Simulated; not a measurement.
# Band structure of YN

```
CELL_PARAMETERS angstrom
0.00000 2.43850 2.43850
2.43850 0.00000 2.43850
2.43850 2.43850 0.00000
ATOMIC_POSITIONS crystal
Y 0.00000 0.00000 0.00000
N 0.50000 0.50000 0.50000
```

Atom numbers follow the list: Y1, N2.

The cell is COD entry 9008768, as deposited and not checked against the literature; nothing was relaxed.

All numbers below come from DFT, r2SCAN, all-electron LAPW, scalar-relativistic.

Sampling and basis: a Γ-centred 9×9×9 k mesh, Fermi–Dirac smearing of 0.03 eV, basis error target 0.5 meV/atom, no spin polarisation.

Points in fractions of the reciprocal vectors of this cell: Γ (0, 0, 0), X (0.5, 0, 0.5), U (0.625, 0.25, 0.625), K (0.375, 0.375, 0.75), L (0.5, 0.5, 0.5), W (0.5, 0.25, 0.75). The path joins them by straight lines in the order Γ–X–U–K–Γ–L–W–X; legs that retrace an earlier one aren't tabulated. Energies are in eV from the top of the valence band.

Question: Metal or insulator at this level of theory?

Answer: An insulator or semiconductor: gap 0.56 eV, indirect from Γ to X (0.5, 0, 0.5).

Question: Tabulate bands 16 to 20, counted from the lowest band of the run, along the path.

Answer: 
```json
{"k (1/Å)": "0.00", "point": "Γ", "band 16": "0.00", "band 17": "0.00", "band 18": "0.00", "band 19": "3.57", "band 20": "3.57"}
{"k (1/Å)": "0.26", "point": "", "band 16": "-1.07", "band 17": "-0.19", "band 18": "-0.19", "band 19": "3.12", "band 20": "4.20"}
{"k (1/Å)": "0.52", "point": "", "band 16": "-2.39", "band 17": "-0.44", "band 18": "-0.44", "band 19": "2.20", "band 20": "5.63"}
{"k (1/Å)": "0.77", "point": "", "band 16": "-2.63", "band 17": "-0.51", "band 18": "-0.51", "band 19": "1.34", "band 20": "6.68"}
{"k (1/Å)": "1.03", "point": "", "band 16": "-1.97", "band 17": "-0.44", "band 18": "-0.44", "band 19": "0.76", "band 20": "7.17"}
{"k (1/Å)": "1.29", "point": "X", "band 16": "-1.50", "band 17": "-0.39", "band 18": "-0.39", "band 19": "0.56", "band 20": "7.38"}
{"k (1/Å)": "1.38", "point": "", "band 16": "-1.51", "band 17": "-0.57", "band 18": "-0.45", "band 19": "0.75", "band 20": "7.48"}
{"k (1/Å)": "1.47", "point": "", "band 16": "-1.52", "band 17": "-0.93", "band 18": "-0.60", "band 19": "1.15", "band 20": "7.76"}
{"k (1/Å)": "1.56", "point": "", "band 16": "-1.54", "band 17": "-1.35", "band 18": "-0.82", "band 19": "1.65", "band 20": "7.68"}
{"k (1/Å)": "1.65", "point": "", "band 16": "-1.77", "band 17": "-1.57", "band 18": "-1.08", "band 19": "2.22", "band 20": "7.26"}
{"k (1/Å)": "1.74", "point": "U", "band 16": "-2.18", "band 17": "-1.59", "band 18": "-1.35", "band 19": "2.87", "band 20": "6.84"}
{"k (1/Å)": "1.90", "point": "", "band 16": "-2.37", "band 17": "-1.61", "band 18": "-1.50", "band 19": "3.39", "band 20": "6.13"}
{"k (1/Å)": "2.06", "point": "", "band 16": "-2.50", "band 17": "-1.62", "band 18": "-1.60", "band 19": "4.18", "band 20": "5.14"}
{"k (1/Å)": "2.22", "point": "", "band 16": "-2.50", "band 17": "-1.62", "band 18": "-1.60", "band 19": "4.18", "band 20": "5.14"}
{"k (1/Å)": "2.37", "point": "", "band 16": "-2.37", "band 17": "-1.61", "band 18": "-1.50", "band 19": "3.39", "band 20": "6.13"}
{"k (1/Å)": "2.53", "point": "K", "band 16": "-2.18", "band 17": "-1.59", "band 18": "-1.35", "band 19": "2.87", "band 20": "6.84"}
{"k (1/Å)": "2.81", "point": "", "band 16": "-3.10", "band 17": "-1.96", "band 18": "-1.57", "band 19": "5.08", "band 20": "5.62"}
{"k (1/Å)": "3.08", "point": "", "band 16": "-3.19", "band 17": "-2.05", "band 18": "-1.33", "band 19": "4.61", "band 20": "5.34"}
{"k (1/Å)": "3.35", "point": "", "band 16": "-2.35", "band 17": "-1.53", "band 18": "-0.82", "band 19": "3.91", "band 20": "4.39"}
{"k (1/Å)": "3.63", "point": "", "band 16": "-0.93", "band 17": "-0.59", "band 18": "-0.25", "band 19": "3.60", "band 20": "3.78"}
{"k (1/Å)": "3.90", "point": "Γ", "band 16": "0.00", "band 17": "0.00", "band 18": "0.00", "band 19": "3.57", "band 20": "3.57"}
{"k (1/Å)": "4.12", "point": "", "band 16": "-0.60", "band 17": "-0.34", "band 18": "-0.34", "band 19": "3.66", "band 20": "3.82"}
{"k (1/Å)": "4.35", "point": "", "band 16": "-1.81", "band 17": "-1.05", "band 18": "-1.05", "band 19": "3.91", "band 20": "4.50"}
{"k (1/Å)": "4.57", "point": "", "band 16": "-2.97", "band 17": "-1.72", "band 18": "-1.72", "band 19": "4.50", "band 20": "5.46"}
{"k (1/Å)": "4.79", "point": "", "band 16": "-3.79", "band 17": "-2.16", "band 18": "-2.16", "band 19": "5.46", "band 20": "6.45"}
{"k (1/Å)": "5.01", "point": "L", "band 16": "-4.08", "band 17": "-2.32", "band 18": "-2.32", "band 19": "6.27", "band 20": "6.92"}
{"k (1/Å)": "5.20", "point": "", "band 16": "-3.92", "band 17": "-2.24", "band 18": "-2.23", "band 19": "6.11", "band 20": "6.13"}
{"k (1/Å)": "5.38", "point": "", "band 16": "-3.48", "band 17": "-2.04", "band 18": "-2.01", "band 19": "5.32", "band 20": "5.65"}
{"k (1/Å)": "5.56", "point": "", "band 16": "-2.91", "band 17": "-1.78", "band 18": "-1.77", "band 19": "4.80", "band 20": "5.06"}
{"k (1/Å)": "5.74", "point": "", "band 16": "-2.42", "band 17": "-1.59", "band 18": "-1.58", "band 19": "4.54", "band 20": "4.63"}
{"k (1/Å)": "5.93", "point": "W", "band 16": "-2.20", "band 17": "-1.53", "band 18": "-1.53", "band 19": "4.47", "band 20": "4.47"}
{"k (1/Å)": "6.05", "point": "", "band 16": "-2.05", "band 17": "-1.56", "band 18": "-1.42", "band 19": "3.45", "band 20": "5.53"}
{"k (1/Å)": "6.18", "point": "", "band 16": "-1.64", "band 17": "-1.56", "band 18": "-1.24", "band 19": "2.48", "band 20": "6.55"}
{"k (1/Å)": "6.31", "point": "", "band 16": "-1.54", "band 17": "-1.09", "band 18": "-0.96", "band 19": "1.62", "band 20": "7.46"}
{"k (1/Å)": "6.44", "point": "", "band 16": "-1.51", "band 17": "-0.62", "band 18": "-0.60", "band 19": "0.91", "band 20": "7.54"}
{"k (1/Å)": "6.57", "point": "X", "band 16": "-1.50", "band 17": "-0.39", "band 18": "-0.39", "band 19": "0.56", "band 20": "7.38"}
```

Kohn–Sham gaps of semilocal functionals usually fall short of measured ones.

Timing: the run behind this (2 atoms in its input) took 8.4 s (wall time) on one thread (processor not recorded). The program was a development build.
